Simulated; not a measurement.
Zone-centre phonons of C at 25 GPa: input and output

These are results of DFT PBE+D3(BJ), scalar-relativistic, plane waves, PAW, not measurements.

Launched with:
```bash
dft run input.yaml --threads 1 --pin off --max-ram 3072MiB --backend cpu --events-out ev --progress --plain --runs-dir out
```

Input (bare energies are in eV):
```yaml
crystal:
  lattice:
    - [2.4293483234, 0.0, 0.0]
    - [-1.2146741617, 2.1038773627, 0.0]
    - [0.0, 0.0, 5.4427911403]
  atoms:
    - { symbol: C, position: [0.0, 0.0, 0.0025] }
    - { symbol: C, position: [0.0, 0.0, 0.5025] }
    - { symbol: C, position: [0.3333333333, 0.6666666667, 0.0025] }
    - { symbol: C, position: [0.6666666667, 0.3333333333, 0.5025] }
basis:
  ecutwfc: 420
kpoints:
  mp_grid: { grid: [18, 18, 8] }
hamiltonian:
  xc: pbe
  dispersion: d3bj
scf:
  occupations: { method: fermi_dirac, width: 0.15 }
output:
  eigenvalues: true
phonons:
  method: dfpt
  eigenvectors: true
```

The end of the output:
```
--- Phonons (Γ-DFPT): 4 representative perturbations + reference, on 695 of 2592 k-points (Σ response iterations 12) ---
  ASR residual: 3.651e-5 → 0.000e0 eV/Å²; symmetrization residual: 7.268e-7 eV/Å²
  The last average, over the group as it would stand without the narrowing to the FFT grids, took up to 3.553e-14 eV/Å² of the zone centre's force constants
  pairwise dispersion correction: d3bj (s6 = 1.0, s8 = 0.7875, a1 = 0.4289, a2_bohr = 4.4407), with the weights of each atom's references fixed at the reference crystal's, and the forces and stress that the weights' published response gives ...
  ASR residual per site (eV/Å²): 3.65e-5 3.65e-5 2.35e-5 2.35e-5
  Γ frequencies (cm⁻¹): 0.00 0.00 0.00 93.86 93.86 346.38 831.32 868.30 1636.92 1636.92 1663.02 1663.02
  non-analytic LO–TO correction: not included (Born effective charges unavailable; polar crystals: no LO–TO splitting at Γ)
```

Time: 52 s on 1 thread of Intel(R) Xeon(R) Platinum 8488C (Sapphire Rapids), with other jobs on the host, peak memory 1.1 GiB.

In a metal, frequencies and elastic constants depend on the k mesh and the smearing, soft modes and shear constants most.

The bands overlap by little, and semilocal functionals make gaps too small, so the missing gap can be the functional's error and not a sign of a true metal.